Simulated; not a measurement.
# LaS (Fm-3m): further runs

The runs below take LaS through band structure, phonons, with LDA, PBE.

Everything below comes from runs of the program. Logs are shortened: lines on timing, memory, paths and dates and some standing lists are left out, and cuts for length are marked.

## (1) Starting point

It takes space group Fm-3m (No. 225, cubic). The conventional cell has a = 5.854 Å, b = 5.854 Å, c = 5.854 Å, α = 90.00°, β = 90.00°, γ = 90.00°. Around La (site symmetry m-3m) lie 6 S at 2.93 Å. Around S (site symmetry m-3m) lie 6 La at 2.93 Å.

## (2) Band structure, LDA, spin-orbit coupling, no magnetisation

input.yaml reads:

```yaml
crystal:
  lattice:
    - [0.0, 2.927, 2.927]
    - [2.927, 0.0, 2.927]
    - [2.927, 2.927, 0.0]
  atoms:
    - { symbol: La, position: [0.0, 0.0, 0.0] }
    - { symbol: S, position: [0.5, 0.5, 0.5] }
kpoints:
  mp_grid: { grid: [6, 6, 6] }
  band_path:
    path:
      - [0.0, 0.0, 0.0]
      - [0.5, 0.0, 0.5]
      - [0.5, 0.25, 0.75]
      - [0.375, 0.375, 0.75]
      - [0.0, 0.0, 0.0]
      - [0.5, 0.5, 0.5]
      - [0.625, 0.25, 0.625]
      - [0.5, 0.25, 0.75]
    npoints: 10
scf:
  occupations: { method: fermi_dirac, width: 0.05 }
hamiltonian:
  xc: lda
  pseudopotentials: { kind: all_electron, lapw: { basis_error: 0.001 } }
magnetization:
  noncollinear: true
  spin_orbit: true
output:
  forces: true
  stress: true
  eigenvalues: true
```

Potentials or basis: all-electron LAPW, relativistic spinors.

Command:

```bash
dft run input.yaml --threads 2 --pin off --max-ram 6144MiB --backend cpu --events-out ev --progress --plain --runs-dir out
```

Output:

```text
Warning: RAYON_NUM_THREADS=2 ignored (pool sized by the plan → 2); use --threads N
LAPW: plane waves up to 6.641 Å⁻¹, error target 1.0e-3 eV per atom; Dirac's equation on spinors; S in spheres of 1.353 Å, 14 of its electrons in bands; La in spheres of 1.574 Å, 29 of its electrons in bands (how accurate: hamiltonian.pseudopotentials.lapw.basis_error, Limitations)
Engine: dft, aarch64-unknown-linux-gnu
Pseudopotentials: kind: all_electron
Pseudopotential: La, LAPW, valence charge 29, lapw/all_electron/dirac/gaussian/La, Dirac's equation, gaussian nucleus
Pseudopotential: S, LAPW, valence charge 14, lapw/all_electron/dirac/gaussian/S, Dirac's equation, gaussian nucleus
Functional definition: SPW92
  exchange = slater_x
  correlation = pw_c
non-collinear run that drives no moment, with spin-orbit: no starting moment large enough to seed its density (crystal.atoms[].spin), no starting occupations that ask for one, no magnetisation constraint and no magnetic field, so the semilocal B_xc is pinned to zero
Crystal: 2 atoms, lattice volume = 50.153 Å³
Basis set: ecut = 168.02392895971025 eV, 259 PW (Γ), exchange–correlation at level 2
Bands: 52, of which v1, the nominal top of the filled ones, is band 43 counted from 1 (42 counted from 0)
Symmetry: 48 space group operations + 48 with time reversal
Magnetic group: BNS 225.117 (UNI 1619), of the structure as read, at distance tolerance 3.7e-5 Å
k-points: 16 of 216
Non-local potential: La, projectors of the file, none
Non-local potential: S, projectors of the file, none
Initial density: superposition of atomic densities (chi_scale 0.1, normalization cell, long waves kept (reshape's long-wave potential 0.00 eV rms))
Initial wavefunctions: plane waves of lowest kinetic energy (no species holds an atomic orbital)
Functional: x = slater, c = lda
iter 1 solved again at ethr=1.18e-3 eV; its pass at ethr=1.00e-1 eV (dr2=5.05e-1 eV) is discarded
SCF iter   1: F=—  HF=-241884.489928 eV  |F-HF|=—  |Δ(HF+E_count)|=         —  Δρ=2.21e-2  dr2=5.05e-1  dr2_m=0.00e0 (ungated)  ethr=1.18e-3  |M|=0.00e0 ∫|m|=0.00e0 μB  β_m=0.30  ⟨swp⟩=2.1  Hψ=5401  notcnv=0
preconditioner: auto → none  [insulator: Δε(μ)=0.453 eV  Ē_g=11.834 eV  σ=0.050 eV  W_gap=0.54  n_scr=14 (ndim 8)  ℏωp=20.3 eV  f_vac=0.000  D(μ)=1.04/eV (n_scr^D=8)  ε∞_Penn≈3.9]
SCF iter   2: F=—  HF=-241884.336367 eV  |F-HF|=—  |Δ(HF+E_count)|=   1.54e-1  Δρ=9.30e-3  dr2=8.12e-2  dr2_m=0.00e0 (ungated)  ethr=1.17e-3  |M|=0.00e0 ∫|m|=0.00e0 μB  β_m=0.37  ⟨swp⟩=2.1  Hψ=2791  notcnv=0
SCF iter   3: F=—  HF=-241884.313831 eV  |F-HF|=—  |Δ(HF+E_count)|=   2.25e-2  Δρ=3.80e-3  dr2=1.30e-2  dr2_m=0.00e0 (ungated)  ethr=1.89e-4  |M|=0.00e0 ∫|m|=0.00e0 μB  β_m=0.46  ⟨swp⟩=2.4  Hψ=2809  notcnv=0
iter 4 solved again at ethr=8.24e-7 eV; its pass at ethr=3.02e-5 eV (dr2=3.54e-4 eV) is discarded
SCF iter   4: F=—  HF=-241884.310976 eV  |F-HF|=—  |Δ(HF+E_count)|=   2.85e-3  Δρ=7.38e-4  dr2=3.53e-4  dr2_m=0.00e0 (ungated)  ethr=8.24e-7  |M|=0.00e0 ∫|m|=0.00e0 μB  β_m=0.51  ⟨swp⟩=2.1  Hψ=4382  notcnv=0
SCF iter   5: F=—  HF=-241884.310878 eV  |F-HF|=—  |Δ(HF+E_count)|=   9.82e-5  Δρ=7.70e-5  dr2=1.83e-6  dr2_m=0.00e0 (ungated)  ethr=8.21e-7  |M|=0.00e0 ∫|m|=0.00e0 μB  β_m=0.63  ⟨swp⟩=2.1  Hψ=2669  notcnv=0
SCF iter   6: F=—  HF=-241884.310877 eV  |F-HF|=—  |Δ(HF+E_count)|=   1.55e-6  Δρ=1.25e-5  dr2=6.27e-8  dr2_m=0.00e0 (ungated)  ethr=4.25e-9  |M|=0.00e0 ∫|m|=0.00e0 μB  β_m=0.79  ⟨swp⟩=3.0  Hψ=2761  notcnv=0
SCF iter   7: F=-241884.310877 eV  HF=-241884.310877 eV  |F-HF|=3.20e-10  |Δ(HF+E_count)|=   3.43e-9  Δρ=1.98e-6  dr2=1.87e-9  dr2_m=0.00e0 (ungated)  ethr=1.46e-10  |M|=0.00e0 ∫|m|=0.00e0 μB  ⟨swp⟩=3.0  Hψ=2789  notcnv=0
SCF 1 converged in 7 iterations: F = -241884.310877 eV  dr2 = 1.87e-9
NSCF: frozen V_eff on 71 k-points
SCF converged after 7 iterations
Magnetization: |M| = 0.0000 μB,  M = (+0.0000, +0.0000, +0.0000) μB
Absolute magnetization: 0.0000 μB (∫|m|)
  site 0: m = (+0.0000, +0.0000, +0.0000) μB, |m| = 0.0000 μB  (R = 1.57 Å)
  site 1: m = (+0.0000, +0.0000, +0.0000) μB, |m| = 0.0000 μB  (R = 1.35 Å)
Free energy (F): -241884.310877 eV
Harris-Foulkes:  -241884.310877 eV  (|F-HF|=3.20e-10)
Internal energy: -241884.302936 eV  (E = F + TS)
E sigma→0 (E₀):  -241884.306906 eV
Entropy (-TS):   -0.007941 eV (-3.970 meV/atom)
Fermi energy:    14.119353 eV
--- Per-component energies (eV) ---
  E_band       = -3579.646902
  E_kinetic    = 258043.214517
  E_xc         = -6046.192436
  E_electrostatic = -493881.325017  (all electrons and nuclei)
  E_smearing   = -0.007941  (= −TS)
  E_closure    = 0.000000  (closes the sum)
  E_atoms      = -241869.536667  (free atoms, spherical and without spin; not in F)
  Σ components = -241884.310877   (vs F -241884.310877, Δ=0.00e0)
  Basis errors (estimates in eV, not in F): energy 4.0e-4 per atom: plane waves 3.6e-4 (2.1e-4 summed), levels above the bands 1.9e-14, relativity 4.4e-9, radial functions 4.1e-5, core shells 2.0e-11; eigenvalues (radial functions only) 8.1e-7; not estimated: angular momenta, meshes, grids; target (lapw.basis_error) 1.0e-3; muffin-tin radii S 1.353 Å, La 1.574 Å
--- Forces (eV/Å), atoms counted from 1 ---
  atom   1  La     0.00000000     0.00000000    -0.00000000
  atom   2  S     -0.00000000     0.00000000    -0.00000000
  max |Σ_I F_I| component: 2.46e-24 eV/Å
--- Stress (GPa, compression-positive) ---
       -3.895194       0.000000       0.000000
        0.000000      -3.895194       0.000000
        0.000000       0.000000      -3.895194
  P = ⅓ Tr σ = -3.8952 GPa (-38.952 kbar)
--- Band table (eV; the first three rows and the last of 16) ---
  k-point 0: bands = ["-244.6178", "-244.6178", "-191.3097", "-191.3097", "-190.6208", "-190.6208", "-173.4096", "-173.4096", "-173.4096", "-173.4096", "-137.8464", "-137.8464", "-136.5876", "-136.5876", "-136.5876", "-136.5876", "-84.7268", "-84.7268", "-84.7268", "-84.7268", "-81.7451", "-81.7451", "-81.7446", "-81.7446", "-81.7446", "-81.7446", "-18.9904", "-18.9904", "-4.2301", "-4.2301", "-1.7179", "-1.7179", "-1.7179", "-1.7179", "0.2161", "0.2161", "10.7132", "10.7132", "10.8736", "10.8736", "10.8736", "10.8736", "14.1672", "14.1672", "14.1672", "14.1672", "14.2568", "14.2568", "15.1931", "15.1931", "15.1931", "15.1931"]
  k-point 1: bands = ["-244.6178", "-244.6178", "-191.3097", "-191.3097", "-190.6208", "-190.6208", "-173.4096", "-173.4096", "-173.4096", "-173.4096", "-137.8464", "-137.8464", "-136.5876", "-136.5876", "-136.5876", "-136.5876", "-84.7268", "-84.7268", "-84.7268", "-84.7268", "-81.7451", "-81.7451", "-81.7446", "-81.7446", "-81.7446", "-81.7446", "-18.9712", "-18.9712", "-4.3264", "-4.3264", "-2.0733", "-2.0733", "-1.7339", "-1.7339", "0.7201", "0.7201", "9.9824", "9.9824", "10.2946", "10.2946", "10.3593", "10.3593", "14.1344", "14.1344", "14.5444", "14.5444", "14.5919", "14.5919", "15.5497", "15.5497", "15.5861", "15.5861"]
  k-point 2: bands = ["-244.6178", "-244.6178", "-191.3097", "-191.3097", "-190.6208", "-190.6208", "-173.4096", "-173.4096", "-173.4096", "-173.4096", "-137.8464", "-137.8464", "-136.5876", "-136.5876", "-136.5876", "-136.5876", "-84.7268", "-84.7268", "-84.7268", "-84.7268", "-81.7451", "-81.7451", "-81.7446", "-81.7446", "-81.7446", "-81.7446", "-18.9323", "-18.9323", "-4.5372", "-4.5372", "-2.4981", "-2.4981", "-1.7654", "-1.7654", "1.4781", "1.4781", "8.7891", "8.7891", "9.5915", "9.5915", "9.6288", "9.6288", "14.5602", "14.5602", "15.2147", "15.2147", "15.2503", "15.2503", "15.7489", "15.7489", "15.7900", "15.7900"]
  k-point 15: bands = ["-244.6178", "-244.6178", "-191.3097", "-191.3097", "-190.6208", "-190.6208", "-173.4096", "-173.4096", "-173.4096", "-173.4096", "-137.8464", "-137.8464", "-136.5876", "-136.5876", "-136.5876", "-136.5876", "-84.7268", "-84.7268", "-84.7268", "-84.7268", "-81.7451", "-81.7451", "-81.7446", "-81.7446", "-81.7446", "-81.7446", "-18.8890", "-18.8890", "-4.5786", "-4.5786", "-2.3526", "-2.3526", "-2.2174", "-2.2174", "0.7840", "0.7840", "9.6535", "9.6535", "10.2656", "10.2656", "10.4978", "10.4978", "13.4324", "13.4324", "15.2311", "15.2311", "15.5894", "15.5894", "15.7692", "15.7692", "15.8273", "15.8273"]
```

Run time: 31 s. Hardware: 2 threads of Arm Neoverse V1, shared host; peak memory 0.4 GiB.

What came out:

```yaml
Free_energy: -241884.3109 eV
Pressure: -3.9 GPa
Band_gap_along_the_path: none (metal or under the smearing width)
```

Levels at the corners of the path, in eV from the Fermi level:
| point | band 41 | band 42 | band 43 | band 44 | band 45 | band 46 | band 47 | band 48 |
| --- | --- | --- | --- | --- | --- | --- | --- | --- |
| Γ | -3.25 | -3.25 | 0.05 | 0.05 | 0.05 | 0.05 | 0.14 | 0.14 |
| X | -3.23 | -3.23 | -1.98 | -1.98 | 1.45 | 1.45 | 1.47 | 1.47 |
| W | -3.67 | -3.67 | 0.34 | 0.34 | 0.35 | 0.35 | 1.47 | 1.47 |
| K | -3.78 | -3.78 | -0.60 | -0.60 | 1.27 | 1.27 | 1.38 | 1.38 |
| Γ | -3.25 | -3.25 | 0.05 | 0.05 | 0.05 | 0.05 | 0.14 | 0.14 |
| L | -4.78 | -4.78 | 0.97 | 0.97 | 1.30 | 1.30 | 1.33 | 1.33 |
| U | -3.78 | -3.78 | -0.60 | -0.60 | 1.27 | 1.27 | 1.38 | 1.38 |
| W | -3.67 | -3.67 | 0.34 | 0.34 | 0.35 | 0.35 | 1.47 | 1.47 |

Caveat: the k mesh is thin for a metal, which can move the energy by tens of meV per atom.

[end of part 1 of 2]
